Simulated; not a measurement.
# ZrCu: how the free axis answers a strain

ZrCu, Pm-3m, a = 3.271 Å. The structure is a Materials Project entry; whether it is the stable form wasn't checked. The program: PBE, PAW, 420 eV, Γ-centred 14×14×14 mesh on 2 atoms, Gaussian smearing 0.10 eV; no spin polarisation. Series: biaxial strain in the a-b plane, c and atoms relaxed; x is the strain in per cent. y is the change of c in per cent of 3.271 Å.

```
x (%) y (%)
 -6.0      ?
 -4.0   6.74
 -2.0   3.25
  0.0   0.00
  2.0  -3.13
  4.0  -6.53
  6.0  -9.30
```

**Question.** Fit y = c1 x + c2 x² to the other rows, say what c1 measures, and predict the missing y.

**Answer.** Least squares on the rows shown. y = −1.635 x + 0.01203 x². With no stress along c, c1 = −2C12/C11 = -1.635. At −2 the volume would not change at all; a value this near to it means that the crystal resists a change of volume much more than one of shape. At x = -6.0 the fit asked for gives 10.24 %. The run gave 11.67 %, so the fit is 1.43 % too low, 6.8 % of the span of the series, against an rms of 0.10 % on the fitted rows. The row lies outside the fitted range. With a term in x³ added, a fit to the same known rows predicts 10.06 %, no real gain.

Wall time of the runs with 2 atoms in the input, where recorded: PBE single point, 5.2 s; PBE cell relaxation (6 runs), 37 to 67 s each. They ran on one thread (processor not recorded). This isn't a like-for-like benchmark. The program was a development build.
